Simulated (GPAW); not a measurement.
# BeSe (F-43m) in GPAW: a series of runs, part 2 of 2

GPAW 26.7.0. The steps go on from the part before.

**4. Dielectric tensor, LDA**

File run.py:

```python
import numpy as np
from ase import Atoms
from ase.dft.bandgap import bandgap
from ase.io import write
from gpaw import GPAW, PW
from gpaw.response.df import DielectricFunction

atoms = Atoms(['Se', 'Be'],
              cell=[[0.0, 2.535, 2.535],
                    [2.535, 0.0, 2.535],
                    [2.535, 2.535, 0.0]],
              scaled_positions=[[0.75, 0.75, 0.75],
                                [0.0, 0.0, 0.0]],
              pbc=True)

calc = GPAW(mode=PW(650),
            xc='LDA',
            kpts={'size': (7, 7, 7), 'gamma': True},
            occupations={'name': 'fermi-dirac', 'width': 0.001},
            nbands=11,
            convergence={'density': 1e-06},
            maxiter=150,
            txt='gpaw.txt')
atoms.calc = calc
energy = atoms.get_potential_energy()
calc.write('gs.gpw')
write('result.traj', atoms)
print(f'Energy: {energy:.6f} eV')
print('Fermi level:', round(calc.get_fermi_level(), 4), 'eV')
print(f'Gap: {bandgap(calc)[0]:.4f} eV, direct: {bandgap(calc, direct=True)[0]:.4f} eV')

for size in [(23, 23, 23)]:
    name = 'x'.join(str(n) for n in size)
    dense = calc.fixed_density(kpts={'size': size, 'gamma': True},
                               nbands=30, convergence={'bands': 24, 'eigenstates': 1e-7},
                               update_fermi_level=True, txt=f'dense-{name}.txt')
    dense.write(f'{name}.gpw', mode='all')
    df = DielectricFunction(f'{name}.gpw', frequencies=np.array([0.0]), hilbert=False, eta=0.001,
                            ecut=80, nbands=24, intraband=False, txt=f'df-{name}.txt')
    for xc in ['RPA']:
        for direction in ['x', 'y', 'z', [0, 1, 1], [1, 0, 1], [1, 1, 0]]:
            e0, e = df.get_macroscopic_dielectric_constant(xc=xc, direction=direction)
            print(f'{name} {xc} {direction}: {e0:.4f} without, {e:.4f} with local fields')
```

Potentials or basis: the program's PAW data sets (release 1.2.1) made for this functional, pw.

Run with:

```console
$ OMP_NUM_THREADS=1 python run.py
```

gpaw.txt:

```text
__  _  _
 | _ |_)|_||  |
 |__||  | ||/\| - 26.7.0

Input parameters:
  mode=PW(ecut=650.0),
  convergence={'density': 1e-06},
  kpts=MonkhorstPack(size=(7, 7, 7), gamma=True),
  maxiter=150,
  nbands=11,
  occupations=Occupations(name='fermi-dirac', width=0.001),
  xc=XC(name='LDA')

Diagonalizing LCAO Hamiltonian
Converting LCAO to pw mode

                   Se

       Be

Atoms  # Å, Bohr magnetons
|   | symbol |        x |        y |        z |    initial magnetic moments |
|---|--------|----------|----------|----------|-----------------------------|
| 0 |     Se | 3.802500 | 3.802500 | 3.802500 | ( 0.0000,  0.0000,  0.0000) |
| 1 |     Be | 0.000000 | 0.000000 | 0.000000 | ( 0.0000,  0.0000,  0.0000) |

Unit cell  # Å
| periodic |        x |        y |        z |  lengths |    angles |
[... 166 lines left out ...]
|iter:   2| |  -10.137854 | -2.45 | -0.94 |
|iter:   3| |   -9.997403 | -2.33 | -0.97 |
|iter:   4| |   -9.993764 | -3.27 | -1.59 |
|iter:   5| |   -9.993705c| -4.53 | -2.25 |
|iter:   6| |   -9.993706c| -5.64 | -3.65 |
|iter:   7| |   -9.993706c| -6.77 | -4.06 |
|iter:   8| |   -9.993706c| -7.61c| -4.73 |
|iter:   9| |   -9.993706c| -7.99c| -5.44 |
|iter:  10| |   -9.993706c| -8.62c| -5.92 |
|iter:  11| |   -9.993706c| -8.96c| -6.68c|

Converged in 11 steps
Energy contributions relative to reference atoms: (reference = -66410.362087)

Energy contributions:
  Kinetic:          17.549985
  Coulomb:         -15.642100
  Zero:             -0.039810
  External:          0.000000
  Xc:              -11.861782
  Entropy:          -0.000000
  Spinorbit:         0.000000
  ----------------------------
  Free energy:      -9.993706
  Extrapolated:     -9.993706

dipole moment: (-1.278931, -1.278931, -1.278931)  # |e|*Ang

Fermi level: 6.802
Eigenvalues  # (at kpt = [0.000, 0.000, 0.000])
| band index |      eig [eV] | occ [0-2] |
|------------|---------------|-----------|
|          0 |        -8.975 |     2.000 |
|          1 |         5.154 |     2.000 |
|          2 |         5.154 |     2.000 |
|          3 |         5.154 |     2.000 |
|          4 |         9.645 |     0.000 |
|          5 |        10.097 |     0.000 |
|          6 |        10.097 |     0.000 |
|          7 |        10.097 |     0.000 |
|          8 |        17.301 |     0.000 |
|          9 |        17.937 |     0.000 |
|         10 |        17.937 |     0.000 |

Gap: 2.522 eV
Transition (v -> c):
  (s=0, k=0, n=3, [0.00, 0.00, 0.00]) -> (s=0, k=16, n=4, [0.43, 0.43, 0.00])
Direct/indirect transitions are different
Direct gap: 4.491 eV
Transition at: (s=0, k=0, n=3, [0.00, 0.00, 0.00])
# Writing to gs.gpw (mode='')
```

df-23x23x23.txt:

```text
FrequencyGridDescriptor(from 0.000 to 0.000 eV, 1 points)
FrequencyGridDescriptor(from 0.000 to 0.000 eV, 1 points)

Calculating chi0 body with:
    Ground state adapter containing:
    Number of spins: 1
    Number of kpoints: 12167
    Number of irreducible kpoints: 364
    Number of completely occupied states: 4
    Number of partially occupied states: 4

    Linear response parametrization:
    q_c: [0.0, 0.0, 0.0]
    Number of frequency points: 1
    Planewave cutoff: 80.0
    Number of bands: 24
    Number of planewaves: 59
    Broadening (eta): 0.001

Integrating chi0 body.

Symmetries of q_c:
    Direct symmetries (Uq -> q): 24
    Indirect symmetries (TUq -> q): 24
In total 48 allowed symmetries.

Integral kind: response function

Calculating chi0 optical extensions with:
    Ground state adapter containing:
    Number of spins: 1
    Number of kpoints: 12167
    Number of irreducible kpoints: 364
    Number of completely occupied states: 4
    Number of partially occupied states: 4

    Linear response parametrization:
    Number of frequency points: 1
    Planewave cutoff: 80.0
    Number of bands: 24
    Number of planewaves: 59
    Broadening (eta): 0.001
Integrating chi0 head and wings.

Symmetries of q_c:
    Direct symmetries (Uq -> q): 24
    Indirect symmetries (TUq -> q): 24
In total 48 allowed symmetries.

Integral kind: response function wings

Finished calculating chi0
```

Wall time 97 s (1 thread of AMD EPYC 9B45 (Zen 5), shared host); peak memory 0.56 GiB.

Results:

```
Free energy                             : -9.9937 eV
Band gap on the k mesh                  : 2.52 eV, indirect (least direct gap 4.49 eV)
Electronic dielectric tensor (diagonal) : 5.69
```

Electronic dielectric tensor:
```
5.69 0.00 0.00
0.00 5.69 0.00
0.00 0.00 5.69
```

Caveat: the long-wavelength limit can be off by a per cent or two; an odd mesh through Γ misses points on the zone boundary, where band edges often lie.

**5. Dielectric tensor, AM05**

run.py: that of step 4 with these lines changed.

```diff
@@ -4,4 +4,6 @@
 from ase.io import write
-from gpaw import GPAW, PW
+from gpaw import GPAW, PW, setup_paths
 from gpaw.response.df import DielectricFunction
+
+setup_paths.insert(0, '.')
 
@@ -16,3 +18,3 @@
 calc = GPAW(mode=PW(650),
-            xc='LDA',
+            xc='AM05',
             kpts={'size': (7, 7, 7), 'gamma': True},
```

Potentials or basis: PAW data sets generated in the run's folder for this functional, pw.

Run with:

```console
$ gpaw-setup -f AM05 Be Se
$ OMP_NUM_THREADS=1 python run.py
```

gpaw.txt:

```text
__  _  _
 | _ |_)|_||  |
 |__||  | ||/\| - 26.7.0

Input parameters:
  mode=PW(ecut=650.0),
  convergence={'density': 1e-06},
  kpts=MonkhorstPack(size=(7, 7, 7), gamma=True),
  maxiter=150,
  nbands=11,
  occupations=Occupations(name='fermi-dirac', width=0.001),
  xc=XC(name='AM05')

Diagonalizing LCAO Hamiltonian
Converting LCAO to pw mode

                   Se

       Be

Atoms  # Å, Bohr magnetons
|   | symbol |        x |        y |        z |    initial magnetic moments |
|---|--------|----------|----------|----------|-----------------------------|
| 0 |     Se | 3.802500 | 3.802500 | 3.802500 | ( 0.0000,  0.0000,  0.0000) |
| 1 |     Be | 0.000000 | 0.000000 | 0.000000 | ( 0.0000,  0.0000,  0.0000) |

Unit cell  # Å
| periodic |        x |        y |        z |  lengths |    angles |
|----------|----------|----------|----------|----------|-----------|
|      yes | 0.000000 | 2.535000 | 2.535000 | 3.585031 | 60.000000 |
|      yes | 2.535000 | 0.000000 | 2.535000 | 3.585031 | 60.000000 |
|      yes | 2.535000 | 2.535000 | 0.000000 | 3.585031 | 60.000000 |

Number of symmetries: 24
Symmetry operations  # r_c * U_cc + t_c -> r_c
|    | kind |            matrix            |
|----|------|------------------------------|
|  0 |  E   |  1, 0, 0,  0, 1, 0,  0, 0, 1 |
|  1 |  σ   |  1, 0, 0,  0, 0, 1,  0, 1, 0 |
|  2 |  σ   |  1, 0,-1,  0, 1,-1,  0, 0,-1 |
|  3 |  C3  |  1, 0,-1,  0, 0,-1,  0, 1,-1 |
|  4 |  C3  |  1,-1, 0,  0,-1, 1,  0,-1, 0 |
|  5 |  σ   |  1,-1, 0,  0,-1, 0,  0,-1, 1 |
|  6 |  σ   |  0, 1, 0,  1, 0, 0,  0, 0, 1 |
[... 134 lines left out ...]
    width: 0.0010  # eV

poisson solver:
  ecut: 5200.0  # eV

xc functional:
  name: AM05 with 2 nearest neighbor stencil

convergence criteria:
- Maximum integral of absolute [dens]ity change: 1e-06 electrons / valence electron
- Maximum [total energy] change in last 3 cyles: 0.0005 eV / valence electron
- Maximum integral of absolute [eigenst]ate change: 4e-08 eV^2 / valence electron
maximum number of iterations: 150

SCF iterations
|iter     | |      energy | eigst |  dens |
|---------|-|-------------|-------|-------|
|iter:   1| |   -9.074194 | -0.26 |       |
|iter:   2| |   -9.062290 | -2.39 | -0.96 |
|iter:   3| |   -8.981100 | -2.17 | -0.99 |
|iter:   4| |   -8.980815 | -2.98 | -1.58 |
|iter:   5| |   -8.980975c| -4.53 | -2.26 |
|iter:   6| |   -8.980977c| -6.14 | -3.59 |
|iter:   7| |   -8.980977c| -7.28 | -4.00 |
|iter:   8| |   -8.980977c| -8.23c| -4.45 |
|iter:   9| |   -8.980977c| -8.72c| -5.48 |
|iter:  10| |   -8.980977c| -9.32c| -5.95 |
|iter:  11| |   -8.980977c| -9.95c| -6.82c|

Converged in 11 steps
Energy contributions relative to reference atoms: (reference = -66416.233795)

Energy contributions:
  Kinetic:          16.911065
  Coulomb:         -15.136451
  Zero:             -0.021429
  External:          0.000000
  Xc:              -10.734162
  Entropy:          -0.000000
  Spinorbit:         0.000000
  ----------------------------
  Free energy:      -8.980977
  Extrapolated:     -8.980977

dipole moment: (-1.260055, -1.260055, -1.260055)  # |e|*Ang

Fermi level: 7.025
Eigenvalues  # (at kpt = [0.000, 0.000, 0.000])
| band index |      eig [eV] | occ [0-2] |
|------------|---------------|-----------|
|          0 |        -8.746 |     2.000 |
|          1 |         5.344 |     2.000 |
|          2 |         5.344 |     2.000 |
|          3 |         5.344 |     2.000 |
|          4 |         9.981 |     0.000 |
|          5 |        10.325 |     0.000 |
|          6 |        10.325 |     0.000 |
|          7 |        10.325 |     0.000 |
|          8 |        17.641 |     0.000 |
|          9 |        17.999 |     0.000 |
|         10 |        17.999 |     0.000 |

Gap: 2.594 eV
Transition (v -> c):
  (s=0, k=0, n=3, [0.00, 0.00, 0.00]) -> (s=0, k=16, n=4, [0.43, 0.43, 0.00])
Direct/indirect transitions are different
Direct gap: 4.637 eV
Transition at: (s=0, k=0, n=3, [0.00, 0.00, 0.00])
# Writing to gs.gpw (mode='')
```

Wall time 1.7 min (1 thread of AMD EPYC 9B45 (Zen 5), shared host); peak memory 0.6 GiB.

Results:

```yaml
Free_energy: -8.9810 eV
Band_gap_on_the_k_mesh: 2.59 eV, indirect (least direct gap 4.64 eV)
Electronic_dielectric_tensor_diagonal: 5.66
```

Electronic dielectric tensor:
```
5.66 0.00 0.00
0.00 5.66 0.00
0.00 0.00 5.66
```

Caveat: the long-wavelength limit can be off by a per cent or two; an odd mesh through Γ misses points on the zone boundary, where band edges often lie. AM05 gaps usually lie below the measured ones, often by a third to a half.

**6. Dielectric tensor, PBEsol**

run.py: that of step 5 with these lines changed.

```diff
@@ -18,3 +18,3 @@
 calc = GPAW(mode=PW(650),
-            xc='AM05',
+            xc='PBEsol',
             kpts={'size': (7, 7, 7), 'gamma': True},
```

Potentials or basis: PAW data sets generated in the run's folder for this functional, pw.

Run with:

```console
$ gpaw-setup -f PBEsol Be Se
$ OMP_NUM_THREADS=1 python run.py
```

gpaw.txt:

```text
__  _  _
 | _ |_)|_||  |
 |__||  | ||/\| - 26.7.0

Input parameters:
  mode=PW(ecut=650.0),
  convergence={'density': 1e-06},
  kpts=MonkhorstPack(size=(7, 7, 7), gamma=True),
  maxiter=150,
  nbands=11,
  occupations=Occupations(name='fermi-dirac', width=0.001),
  xc=XC(name='PBEsol')

Diagonalizing LCAO Hamiltonian
Converting LCAO to pw mode

                   Se

       Be

Atoms  # Å, Bohr magnetons
|   | symbol |        x |        y |        z |    initial magnetic moments |
|---|--------|----------|----------|----------|-----------------------------|
| 0 |     Se | 3.802500 | 3.802500 | 3.802500 | ( 0.0000,  0.0000,  0.0000) |
| 1 |     Be | 0.000000 | 0.000000 | 0.000000 | ( 0.0000,  0.0000,  0.0000) |

Unit cell  # Å
| periodic |        x |        y |        z |  lengths |    angles |
|----------|----------|----------|----------|----------|-----------|
|      yes | 0.000000 | 2.535000 | 2.535000 | 3.585031 | 60.000000 |
|      yes | 2.535000 | 0.000000 | 2.535000 | 3.585031 | 60.000000 |
|      yes | 2.535000 | 2.535000 | 0.000000 | 3.585031 | 60.000000 |

Number of symmetries: 24
Symmetry operations  # r_c * U_cc + t_c -> r_c
|    | kind |            matrix            |
|----|------|------------------------------|
|  0 |  E   |  1, 0, 0,  0, 1, 0,  0, 0, 1 |
|  1 |  σ   |  1, 0, 0,  0, 0, 1,  0, 1, 0 |
|  2 |  σ   |  1, 0,-1,  0, 1,-1,  0, 0,-1 |
|  3 |  C3  |  1, 0,-1,  0, 0,-1,  0, 1,-1 |
|  4 |  C3  |  1,-1, 0,  0,-1, 1,  0,-1, 0 |
|  5 |  σ   |  1,-1, 0,  0,-1, 0,  0,-1, 1 |
|  6 |  σ   |  0, 1, 0,  1, 0, 0,  0, 0, 1 |
|  7 |  C3  |  0, 1, 0,  0, 0, 1,  1, 0, 0 |
|  8 |  C2  |  0, 1,-1,  1, 0,-1,  0, 0,-1 |
|  9 |  S4  |  0, 1,-1,  0, 0,-1,  1, 0,-1 |
| 10 |  C3  |  0, 0, 1,  1, 0, 0,  0, 1, 0 |
| 11 |  σ   |  0, 0, 1,  0, 1, 0,  1, 0, 0 |
| 12 |  S4  |  0, 0,-1,  1, 0,-1,  0, 1,-1 |
| 13 |  C3  |  0, 0,-1,  0, 1,-1,  1, 0,-1 |
| 14 |  S4  |  0,-1, 1,  1,-1, 0,  0,-1, 0 |
| 15 |  C2  |  0,-1, 1,  0,-1, 0,  1,-1, 0 |
| 16 |  C3  |  0,-1, 0,  1,-1, 0,  0,-1, 1 |
| 17 |  S4  |  0,-1, 0,  0,-1, 1,  1,-1, 0 |
| 18 |  S4  | -1, 1, 0, -1, 0, 1, -1, 0, 0 |
| 19 |  C3  | -1, 1, 0, -1, 0, 0, -1, 0, 1 |
| 20 |  C3  | -1, 0, 1, -1, 1, 0, -1, 0, 0 |
| 21 |  S4  | -1, 0, 1, -1, 0, 0, -1, 1, 0 |
| 22 |  σ   | -1, 0, 0, -1, 1, 0, -1, 0, 1 |
| 23 |  C2  | -1, 0, 0, -1, 0, 1, -1, 1, 0 |

BZ-sampling:
  Number of BZ points: 343
  Number of IBZ points: 20

  Monkhorst-Pack size: [7, 7, 7]
  Monkhorst-Pack shift: [0, 0, 0]

K-points  # in reciprocal-cell coordinates
|     |                                coordinates |     weight |
|-----|--------------------------------------------|------------|
|   0 | (  0.00000000,   0.00000000,   0.00000000) | 0.00291545 |
[... 70 lines left out ...]
    cutoffs:
      filter: 1.42  # [Å]
      core: 1.77  # [Å]
    projectors
    | kind |    occ | energy [eV] | rcut [Å] |
    |------|--------|-------------|----------|
    |   2s |  2.000 |      -5.543 |    0.794 |
    |   2p |  0.000 |      -1.968 |    0.794 |
    |    s |        |      21.668 |    0.794 |
    |    p |        |      25.243 |    0.794 |
    |    d |        |       0.000 |    0.794 |

    Using partial waves for Be as LCAO basis

Reference energy: -66453.858142  # eV

eigensolver:
  PPCG
  Converge bands: occupied
  niter=2

density mixing:
  MSR1-Mixer
  Pratt-step length: 0.05
  Maximum mixing coefficient: 0.75
  Old densities: 10
  SVD Regularization: 0.005
  Good broyden scale: 1.0
  Trust region scale: 1.0
  Backstep threshold: 4.0
  History deletion threshold: 6.0
  Fourier metric: weight=20.0, sigma=0.015

occupation numbers:
  Fermi-Dirac:
    width: 0.0010  # eV

poisson solver:
  ecut: 5200.0  # eV

xc functional:
  name: PBEsol with 2 nearest neighbor stencil

convergence criteria:
- Maximum integral of absolute [dens]ity change: 1e-06 electrons / valence electron
- Maximum [total energy] change in last 3 cyles: 0.0005 eV / valence electron
- Maximum integral of absolute [eigenst]ate change: 4e-08 eV^2 / valence electron
maximum number of iterations: 150

SCF iterations
|iter     | |      energy | eigst |  dens |
|---------|-|-------------|-------|-------|
|iter:   1| |   -9.534283 | -0.26 |       |
|iter:   2| |   -9.519711 | -2.36 | -0.96 |
|iter:   3| |   -9.414482 | -2.25 | -0.99 |
|iter:   4| |   -9.412368 | -3.10 | -1.59 |
|iter:   5| |   -9.412420c| -4.69 | -2.27 |
|iter:   6| |   -9.412422c| -6.08 | -3.70 |
|iter:   7| |   -9.412422c| -7.35 | -4.08 |
|iter:   8| |   -9.412422c| -7.79c| -4.82 |
|iter:   9| |   -9.412422c| -8.35c| -5.55 |
|iter:  10| |   -9.412422c| -8.81c| -5.99 |
|iter:  11| |   -9.412422c| -9.19c| -6.61c|

Converged in 11 steps
Energy contributions relative to reference atoms: (reference = -66453.858142)

Energy contributions:
  Kinetic:          16.658779
  Coulomb:         -14.941209
  Zero:             -0.012229
  External:          0.000000
  Xc:              -11.117764
  Entropy:          -0.000000
  Spinorbit:         0.000000
  ----------------------------
  Free energy:      -9.412422
  Extrapolated:     -9.412422

dipole moment: (-1.253767, -1.253767, -1.253767)  # |e|*Ang

Fermi level: 6.983
Eigenvalues  # (at kpt = [0.000, 0.000, 0.000])
| band index |      eig [eV] | occ [0-2] |
|------------|---------------|-----------|
|          0 |        -8.807 |     2.000 |
|          1 |         5.303 |     2.000 |
|          2 |         5.303 |     2.000 |
|          3 |         5.303 |     2.000 |
|          4 |         9.858 |     0.000 |
|          5 |        10.285 |     0.000 |
|          6 |        10.285 |     0.000 |
|          7 |        10.285 |     0.000 |
|          8 |        17.473 |     0.000 |
|          9 |        17.967 |     0.000 |
|         10 |        17.967 |     0.000 |

Gap: 2.526 eV
Transition (v -> c):
  (s=0, k=0, n=3, [0.00, 0.00, 0.00]) -> (s=0, k=16, n=4, [0.43, 0.43, 0.00])
Direct/indirect transitions are different
Direct gap: 4.555 eV
Transition at: (s=0, k=0, n=3, [0.00, 0.00, 0.00])
# Writing to gs.gpw (mode='')
```

stdout:

```text
Energy: -9.412422 eV
Fermi level: 6.9827 eV
Gap: 2.5255 eV, direct: 4.5554 eV
23x23x23 RPA x: 6.6304 without, 5.7273 with local fields
23x23x23 RPA y: 6.6304 without, 5.7273 with local fields
23x23x23 RPA z: 6.6304 without, 5.7273 with local fields
23x23x23 RPA [0, 1, 1]: 6.6304 without, 5.7273 with local fields
23x23x23 RPA [1, 0, 1]: 6.6304 without, 5.7273 with local fields
23x23x23 RPA [1, 1, 0]: 6.6304 without, 5.7273 with local fields
```

Run time: 1.7 min. Hardware: 1 thread of AMD EPYC 9B45 (Zen 5), shared host; peak memory 0.6 GiB.

Results:

```yaml
Free_energy: -9.4124 eV
Band_gap_on_the_k_mesh: 2.53 eV, indirect (least direct gap 4.56 eV)
Electronic_dielectric_tensor_diagonal: 5.73
```

Electronic dielectric tensor:
```
5.73 0.00 0.00
0.00 5.73 0.00
0.00 0.00 5.73
```

Caveat: the long-wavelength limit can be off by a per cent or two; an odd mesh through Γ misses points on the zone boundary, where band edges often lie.

**7. The runs side by side**

```csv
task,level,potentials or basis,k mesh,cutoff (eV),response ecut,frequency,extrapolate,qp bands,integrate gamma,gap on the mesh (eV)
G0W0 quasiparticle levels,PBE,"GPAW PAW data sets (gpaw-data 1.2.1), pw",6 × 6 × 6,600,200 eV,ppa,yes,2,WS,-
dielectric tensor,PBE,"GPAW PAW data sets (gpaw-data 1.2.1), pw",7 × 7 × 7,600,80 eV,-,-,-,-,2.66
dielectric tensor,LDA,"the program's PAW data sets (release 1.2.1) made for this functional, pw",7 × 7 × 7,650,80 eV,-,-,-,-,2.52
dielectric tensor,AM05,"PAW data sets generated in the run's folder for this functional, pw",7 × 7 × 7,650,80 eV,-,-,-,-,2.59
dielectric tensor,PBEsol,"PAW data sets generated in the run's folder for this functional, pw",7 × 7 × 7,650,80 eV,-,-,-,-,2.53
```

Alike in all rows: no spin polarisation; cell as given; smearing fermi-dirac 0.001 eV.

Caveats: the long-wavelength limit can be off by a per cent or two; an odd mesh through Γ misses points on the zone boundary, where band edges often lie (some runs); the quasiparticle gap is taken among the few k points that were corrected (some runs).

Total energies depend on the potentials used, so only differences within one code and one set of settings carry meaning.
